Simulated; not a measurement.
**TlSn: stationary points along a deformation path**

Computed with DFT PBEsol, scalar-relativistic, plane waves, PAW. Cutoff 420 eV, Γ-centred 14×14×12 k-points, Gaussian smearing of 0.15 eV. Spin–orbit coupling is left out, which can shift energies with elements as heavy as these. No spin polarisation. Energies are free energies at this smearing, counted from the undisturbed cell; pressure is positive in compression.

Reference structure (as given, not relaxed at this level; it stands at -1.7 GPa, and it needn't be the usual structure):

```xyz
2
Lattice="3.6147 0.0000 0.0000 0.0000 3.6147 0.0000 0.0000 0.0000 4.3750" Properties=species:S:1:pos:R:3 pbc="T T T"
Tl    0.0000    0.0000    0.0000
Sn    1.8074    1.8074    2.1875
```

At fixed volume and fractional coordinates, lengths along (0.000, 0.000, 1.000) are scaled against those across it; ρ is that ratio over its starting value. V = 28.582 Å³/atom. Δσ is the stress along the axis less the mean stress across it (compression positive).

```
    ρ  ΔE (meV/atom)  Δσ (GPa) space group
0.800           18.5      0.10       P4/mmm
0.850           16.6      0.33       P4/mmm
0.920            9.3      1.00       P4/mmm
0.960            4.8      0.94       P4/mmm
1.000            0.0      0.89       P4/mmm
1.050           -4.3      0.69       P4/mmm
1.100           -8.1      0.71       P4/mmm
1.200          -14.1      0.62       P4/mmm
1.300          -18.2     -0.05       P4/mmm
```

Problem. How does the stress give the slope of the energy, and where is the energy stationary?

Solution. Along the path d ln(length) is 2/3 d ln ρ on the axis and −1/3 d ln ρ across it, so dE/d ln ρ = −(2/3) V Δσ: the energy falls with ρ where Δσ is positive. Δσ vanishes or changes sign between ρ = 1.200 and 1.300, a minimum (near 1.29 by linear interpolation). Pairs of stationary points between two samples would go unseen, and could change a minimum read from distant neighbours into a maximum.

Problem. Integrate that slope from ρ = 1 to 0.850 by the trapezoid rule.

Solution. With V/N in Å³ and 1 eV/Å³ = 160.2 GPa the slopes at ρ = 1.000, 0.960, 0.920, 0.850 are -106, -111, -120, -40 meV/atom per unit of ln ρ. The steps add 4.4 + 4.9 + 6.3 = 15.6 meV/atom, against 16.6 from the energies; the trapezoid rule misses the curvature of the slope within each step.

Problem. Is the start the lowest point of the path?

Solution. No: ρ = 1.300 lies 18.2 meV/atom lower, with no sampled rise above the start on the way. Volume and inner coordinates are held, so a relaxed structure there would lie lower still.

In a metal these slopes depend on the k mesh and the smearing.

Time and hardware: 9 of the runs behind this (PBEsol single point; inputs of 2 atoms) took 12 to 20 s of wall time each (median 13 s), on one thread of Arm Neoverse V1. Launch command: `dft run input.yaml --threads 1 --pin off --max-ram 2560MiB --backend cpu --events-out ev --progress --plain --runs-dir out`. The hosts were shared, so the times are rough. The program was a development build.
